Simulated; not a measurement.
# Ir: relaxing cell and atoms and elastic constants

The task, for Ir: 2 runs in a chain (relaxing cell and atoms and elastic constants).

Program: an electronic-structure code. Level of theory: DFT PBEsol, scalar-relativistic, plane waves, PAW. These are calculated values, not measurements.

**Measured values to compare with.**

Iridium (fcc metal, Fm-3m): electronic spectra and dielectric response

Iridium is a face-centred cubic metal held together largely by a broad, partly filled 5d band that crosses the Fermi level, so its low-energy optical response joins free-carrier and interband parts. Reflectivity of a sputtered polycrystalline film on oxidised silicon at room temperature, analysed by Kramers–Kronig transformation and Drude–Lorentz fitting, gives a bound-charge dielectric constant at zero frequency of 48 ± 10 [3]. This excludes the Drude term and corresponds to the interband part of a calculated response. Because the crystal is cubic, the film gives the same optical information as a single crystal [3]. The interband absorption peaks include those at 1.0, 1.9, 3.1 and 4.2 eV; they are assigned to transitions from occupied to empty 5d bands with the help of a calculated density of states [3].

Valence-band photoemission on iridium powder places the d-band centre at −3.99 eV relative to the Fermi level [4]. The spectrum samples occupied states only, so a centre taken over the whole d band would lie higher.

The empty 5d states appear at the L₃ edge. The fitted white-line maximum of a powder at room temperature is at 11218.1 ± 0.1 eV [1], while the first derivative for a metal foil gives a threshold of 11215.8 eV [2]. The two mark different points of the edge and need not coincide.

For the metallic component of the 4f₇/₂ and 4f₅/₂ core levels, photoemission gives about 61.0 and 64.0 eV in an anodised Ir(Ni) film on glassy carbon [5], and 60.8 and 63.8 eV in a partly oxidised film grown by atomic layer deposition on NiO/Ni/ZrO₂/n-Si [6]. The spin-orbit splitting is 3.0 eV in both.

Sources

[1] "Spin-Orbit Coupling in Iridium-Based 5d Compounds Probed by X-ray Absorption Spectroscopy" (2012, arXiv:1205.6540)
[2] "Iridium Single Atoms to Nanoparticles: Nurturing the Local Synergy with Cobalt‐Oxide Supported Palladium Nanoparticles for Oxygen Reduction Reaction" (2024, doi:10.1002/advs.202404076)
[3] "Dielectric constants of Ir, Ru, Pt, and IrO2: Contributions from bound charges" (2006, arXiv:cond-mat/0607027)
[4] "Sub-10-nm-sized Au@AuxIr1−x metal-core/alloy-shell nanoparticles as highly durable catalysts for acidic water splitting" (2024, doi:10.1093/nsr/nwae056)
[5] "Oxygen Evolution Reaction at IrO2/Ir(Ni) Film Electrodes Prepared by Galvanic Replacement and Anodization: Effect of Precursor Ni Film Thickness" (2019, doi:10.3390/molecules24112095)
[6] "Atomically dispersed iridium catalysts on silicon photoanode for efficient photoelectrochemical water splitting" (2023, doi:10.1038/s41467-023-36335-0)

Compared below:

“Phase stability and electronic structure of iridium metal at the megabar range”, 2019, pmc:6586894 reports, for a powder of Ir: bulk modulus 339 ± 3 GPa; lattice constant a 3.837 ± 0.001 Å.

How close the calculation comes is told below.

## 1. The starting structure

The structure is cubic, space group Fm-3m (No. 225). The conventional cell has a = 3.840 Å, b = 3.840 Å, c = 3.840 Å, α = 90.00°, β = 90.00°, γ = 90.00°. Ir (site symmetry m-3m) has 12 Ir at 2.72 Å as nearest neighbours.

Structure file:

```
CELL_PARAMETERS angstrom
0.00000 1.92000 1.92000
1.92000 0.00000 1.92000
1.92000 1.92000 0.00000
ATOMIC_POSITIONS crystal
Ir 0.00000 0.00000 0.00000
```

## 2. Relaxing cell and atoms: Ir, no spin

The input, input.yaml:

```yaml
crystal:
  lattice:
    - [0.0, 1.92, 1.92]
    - [1.92, 0.0, 1.92]
    - [1.92, 1.92, 0.0]
  atoms:
    - { symbol: Ir, position: [0.0, 0.0, 0.0] }
scf:
  occupations: { method: gaussian, width: 0.1 }
output:
  forces: true
  stress: true
  eigenvalues: true
  write_density: true
  write_potential: true
  elf: true
  volumetric_format: npy
kpoints:
  mp_grid: { grid: [58, 58, 58] }
hamiltonian:
  xc: pbesol
relax:
  f_tol: 0.003
  max_steps: 60
  cell: { stress_tol: 0.02 }
```

Command:

```sh
> dft run input.yaml --threads 8 --pin off --max-ram 24576MiB --backend cpu --events-out ev --progress --plain --runs-dir out
```

The log of the run (excerpt; [...] marks lines left out):

```text
Warning: RAYON_NUM_THREADS=8 ignored (pool sized by the plan → 8); use --threads N
[...]
Pseudopotentials: kind: paw
Pseudopotential: Ir, paw, valence charge 17, recommended cutoff 420 eV (normal), Ir.paw
Functional definition: PBEsol
[...]
Crystal: 1 atoms, lattice volume = 14.156 Å³
Basis set: ecut = 420 eV, 283 PW (Γ), exchange–correlation on 40×40×40 points (8 copies of the dense FFT grid, shifted against one another)
Bands: 13, of which v1, the nominal top of the filled ones, is band 9 counted from 1 (8 counted from 0)
Symmetry: 48 space group operations
Space group: Fm-3m (ITA 225), of the structure as read, at distance tolerance 2.4e-5 Å
k-points: 4735 of 195112
[...]
SCF iter   1: F=—  HF=-11799.036187 eV  |F-HF|=—  |Δ(HF+E_count)|=         —  Δρ=5.66e-3  dr2=2.01e-3  ethr=1.77e-3  ⟨swp⟩=5.0  Hψ=309921  notcnv=0
[...]
relax step   1: F+E_penalty+E_count = -11799.03590418 eV  Δ(F+E_penalty+E_count) = +0.000e0 eV  max|allowed force component| = 0.000e0 eV/Å  Δτ_max = 0.0000 Å  P = -2.878 GPa  Ω = 14.156 Å³  (6 SCF iters, dr2 threshold 1.00e-7 eV, accepted)
[...]
relax step   4: F+E_penalty+E_count = -11799.03691911 eV  Δ(F+E_penalty+E_count) = -2.046e-6 eV  max|allowed force component| = 0.000e0 eV/Å  Δτ_max = 0.0000 Å  P = +0.001 GPa  Ω = 14.049 Å³  energy of the carried Pulay correction = +4.539e-5 eV  (2 SCF iters, dr2 threshold 1.67e-8 eV, accepted)
[...]
relax step   5: F+E_penalty+E_count = -11799.03687130 eV  Δ(F+E_penalty+E_count) = +4.781e-5 eV  max|allowed force component| = 0.000e0 eV/Å  Δτ_max = 0.0000 Å  P = +0.008 GPa  Ω = 14.049 Å³  stress off target by 7.98e-3 GPa  SCF on the basis re-selected at this cell (its energy is not [...]
SCF converged after 5 iterations
Free energy (F): -11799.036871 eV
[...]
E sigma→0 (E₀):  -11799.034618 eV
Entropy (-TS):   -0.004507 eV (-4.507 meV/atom)
Fermi energy:    25.866613 eV
[...]
--- Forces (eV/Å), atoms counted from 1 ---
  atom   1  Ir     0.00000000    -0.00000000    -0.00000000
[...]
--- Stress (GPa, compression-positive) ---
        0.007982      -0.000000      -0.000000
       -0.000000       0.007982       0.000000
       -0.000000      -0.000000       0.007982
  P = ⅓ Tr σ = 0.0080 GPa (0.080 kbar)
--- Band table (eV; the first three rows and the last of 4735) ---
  k-point 0: bands = ["-67.0380", "-23.4794", "-23.4794", "-23.4794", "14.6246", "21.9342", "21.9342", "21.9342", "24.6818", "24.6818", "39.4275", "44.9672", "44.9672"]
[...]
--- Relaxed structure (4 steps of the walk, 3 accepted, 1 SCFs on fresh bases) ---
  F+E_penalty+E_count = -11799.03687130 eV   max|allowed force component| = 0.000e0 eV/Å   (the final SCF, on the basis selected at the relaxed cell)
  cell:  # Å, volume = 14.0486 Å³
    - [1.2738430082238982e-35, 1.9151418429774116, 1.9151418429774116]
    - [1.9151418429774116, -1.2738430082238992e-35, 1.9151418429774116]
    - [1.9151418429774116, 1.9151418429774116, -7.643058049343387e-35]
  atoms:
    - { symbol: Ir, position: [0.0, 0.0, 0.0] }
```

Wall time 20 s (8 threads of Intel Xeon 6975P-C (Granite Rapids), shared host); peak memory 1.4 GiB.

Step by step:

```csv
step,E - E(step 1) (eV/cell),largest force component (eV/Å),pressure (GPa),volume (Å³)
1,0.0000,0.0000,-2.88,14.16
2,0.0022,0.0000,5.56,13.85
3,-0.0010,0.0000,-0.08,14.05
4,-0.0010,0.0000,0.00,14.05
5,-0.0010,0.0000,0.01,14.05
```

Step 1 is the start. Step 5 repeats the geometry before it on a plane-wave basis chosen anew for that cell, so its energy need not be comparable with the rows above. Step 2 was tried and not accepted.

Lengths and angles in the start's conventional setting:

|  | before | after | change |
| --- | --- | --- | --- |
| a (Å) | 3.840 | 3.830 | -0.3 % |
| b (Å) | 3.840 | 3.830 | -0.3 % |
| c (Å) | 3.840 | 3.830 | -0.3 % |
| volume (Å³/atom) | 14.16 | 14.05 | -0.8 % |
| shortest distance (Å) | 2.715 | 2.708 | -0.3 % |
| space group (0.01 Å) | Fm-3m | Fm-3m | same |

Forces and stress were held to the start's 48 operations: a distortion of lower symmetry was not tested.

The maps below are laid out on this run's own conventional cell (a, b, c = 3.830, 3.830, 3.830 Å).

Density in a lattice plane of the grid's cell (edges 3.83 and 3.83 Å, at 0.000 of the third edge), which holds Ir.

Ten even steps from ' ' (0.18 e/Å³) to '@' (9.02 e/Å³):
```
@@@@%%**==::                          ::==**%%@@
%%%%**==::..                          ..::==**%%
++++==::..                              ..::==++
::::....                                  ....::
                                                
                  ....::::::....                
                ..::==++++++==::..              
              ..::==**%%%%%%**==::..            
              ::==**%%@@@@@@%%**==::            
              ::==##@@@@@@@@@@##==::            
              ::==**%%@@@@@@%%**==::            
              ..::==**%%%%%%**==::..            
                ..::==++++++==::..              
                  ....::::::....                
                                                
::::....                                  ....::
++++==::..                              ..::==++
%%%%**==::..                          ..::==**%%
@@@@%%**==::                          ::==**%%@@
@@@@@@##==::                          ::==##@@@@
```
Columns run along the first of these edges and rows up along the second, over one cell in 24 and 20 even steps from the bottom left corner. Atoms in the plane (fractional): Ir at (0.00, 0.00), Ir at (0.50, 0.50).

ELF in the same plane.

Ten even steps from ' ' (0.15) to '@' (0.70):
```
++**%%@@%%**--::....          ....::--**%%@@%%**
@@@@@@%%##==::::::....      ....::::::==##%%@@@@
@@@@%%**==--::::::::..........::::::::--==**%%@@
####++==--::------::::::::::::::------::--==++##
==----::::------::::----==----::::------::::----
::::::::------::--==++######++==--::------::::::
......::::::::--==**%%@@@@@@%%**==--::::::::....
    ....::::::==##%%@@@@@@@@@@%%##==::::::....  
      ....::--**%%@@%%**++**%%@@%%**--::....    
      ....::==##@@@@##==::==##@@@@##==::....    
      ....::--**%%@@%%**++**%%@@%%**--::....    
    ....::::::==##%%@@@@@@@@@@%%##==::::::....  
......::::::::--==**%%@@@@@@%%**==--::::::::....
::::::::------::--==++######++==--::------::::::
==----::::------::::----==----::::------::::----
####++==--::------::::::::::::::------::--==++##
@@@@%%**==--::::::::..........::::::::--==**%%@@
@@@@@@%%##==::::::....      ....::::::==##%%@@@@
++**%%@@%%**--::....          ....::--**%%@@%%**
::==##@@@@##==::....          ....::==##@@@@##==
```
Columns run along the first of these edges and rows up along the second, over one cell in 24 and 20 even steps from the bottom left corner. Atoms in the plane (fractional): Ir at (0.00, 0.00), Ir at (0.50, 0.50).

Both are smooth fields of the valence electrons: close to the nuclei they are not physical.

## 3. Elastic constants

It takes the final geometry of step 2.

The input, input.yaml:

```yaml
crystal:
  lattice:
    - [0.0, 1.915141843, 1.915141843]
    - [1.915141843, 0.0, 1.915141843]
    - [1.915141843, 1.915141843, 0.0]
  atoms:
    - { symbol: Ir, position: [0.0, 0.0, 0.0] }
scf:
  occupations: { method: gaussian, width: 0.1 }
output:
  eigenvalues: true
kpoints:
  mp_grid: { grid: [58, 58, 58] }
hamiltonian:
  xc: pbesol
elastic:
  mode: relaxed_ion
  amplitude: 0.005
  stencil: two_point
```

Command:

```sh
> dft run input.yaml --threads 8 --pin off --max-ram 24576MiB --backend cpu --events-out ev --progress --plain --runs-dir out
```

The log of the run (excerpt; [...] marks lines left out):

```text
Warning: RAYON_NUM_THREADS=8 ignored (pool sized by the plan → 8); use --threads N
[...]
[... 3 set-up lines as earlier in the session ...]
[...]
Crystal: 1 atoms, lattice volume = 14.049 Å³
Basis set: ecut = 420 eV, 283 PW (Γ), exchange–correlation on 40×40×40 points (8 copies of the dense FFT grid, shifted against one another)
Bands: 13, of which v1, the nominal top of the filled ones, is band 9 counted from 1 (8 counted from 0)
[... 2 set-up lines as earlier in the session ...]
k-points: 4735 of 195112
[...]
SCF iter   1: F=—  HF=-11799.037166 eV  |F-HF|=—  |Δ(HF+E_count)|=         —  Δρ=5.63e-3  dr2=1.90e-3  ethr=1.77e-3  ⟨swp⟩=5.0  Hψ=310074  notcnv=0
[...]
  moduli (Voigt/Reuss/Hill, GPa): K = 387.09/387.09/387.09   G = 249.38/241.06/245.22   E = 607.39   ν = 0.238
  mechanically stable: yes (min eigenvalue of sym C = 285.19 GPa)
  strain η (Voigt 11):  stress-route row diagonal C_11 = 647.95 GPa, energy-path curvature d²(F+E_count+ΔE)/dδ²/Ω₀ = 647.99 GPa
         δ    σ_11 (GPa)             F (eV)   n_scf  n_hpsi   n_pw
    -5.000e-3      -3.3007      -11799.0361495       6  3018698    290   relax 0 steps, max|allowed force component| 0.00e0 eV/Å
     5.000e-3       3.1788      -11799.0361724       5  2401555    291   relax 0 steps, max|allowed force component| 0.00e0 eV/Å
  strain η (Voigt 23):  stress-route row diagonal C_44 = 285.19 GPa, energy-path curvature d²(F+E_count+ΔE)/dδ²/Ω₀ = 285.25 GPa
         δ    σ_23 (GPa)             F (eV)   n_scf  n_hpsi   n_pw
    -5.000e-3      -1.4260      -11799.0365585       7  5566374    290   relax 0 steps, max|allowed force component| 0.00e0 eV/Å
     5.000e-3       1.4260      -11799.0365585       5  4907375    290   relax 0 steps, max|allowed force component| 0.00e0 eV/Å
```

Run time: 2.3 min. Hardware: 8 threads of Intel Xeon 6975P-C (Granite Rapids), shared host; peak memory 4.9 GiB.

Derived from the tensor and the density, 22.720 g/cm³, with v_l = √((B+4G/3)/ρ), v_t = √(G/ρ), v_m = [(2/v_t³+1/v_l³)/3]^(−1/3) and Θ = (ħ/k_B)·v_m·(6π²n/V)^(1/3):

| quantity | value |
| --- | --- |
| bulk modulus B | 387.1 GPa |
| shear modulus G | 245.2 GPa |
| B/G | 1.58 |
| universal anisotropy index | 0.17 |
| sound speeds v_l, v_t | 5606, 3285 m/s |
| Debye temperature Θ | 449 K |

Young's modulus by Cartesian direction:

```tsv
direction	E (GPa)
(1, 0, 0)	502
(0, 1, 0)	502
(0, 0, 1)	502
(1, 1, 0)	629
(1, 0, 1)	629
(0, 1, 1)	629
(1, 1, 1)	687
```

## 4. Summary of results

| step | volume (Å³/atom) | pressure (GPa) | energy (eV) | gap on the mesh (eV) | time |
| --- | --- | --- | --- | --- | --- |
| 2 | 14.05 | 0.0 | -11799.035 | 0.00 | 20 s |

```
                           quantity                                                                      value
relaxed cell, step 2 (conventional)  a = 3.830 Å, b = 3.830 Å, c = 3.830 Å, α = 90.00°, β = 90.00°, γ = 90.00°
        C11, C12, C44 (relaxed-ion)                                                          648, 257, 285 GPa
       B, G, E (Hill) (relaxed-ion)                                                          387, 245, 607 GPa
        Poisson ratio (relaxed-ion)                                                                       0.24
                  Debye temperature                                                                      449 K
```

What this shows: It is stable against strain: the least eigenvalue of C is 285 GPa. B/G = 1.58 lies under 1.75, which by Pugh's rule of thumb suggests brittle behaviour; Young's modulus ranges from about 502 to 687 GPa with direction. Against the measured bulk modulus of Ir, 339 GPa (powder; “Phase stability and electronic structure of iridium metal at the megabar range”, 2019, pmc:6586894), the calculated 387 GPa is off by +14.2 %. The run is for a static lattice at zero temperature. A measured lattice constant a of Ir is 3.837 Å (powder; “Phase stability and electronic structure of iridium metal at the megabar range”, 2019, pmc:6586894); the calculated 3.830 Å misses it by -0.2 %. 2 values of this kind are on record in papers (3.837 to 3.838 Å); this one was drawn at random among those near their median, those with a stated uncertainty first. That is the cell relaxed with PBEsol, without thermal expansion or zero-point motion. The runs treat Ir without spin-orbit coupling.
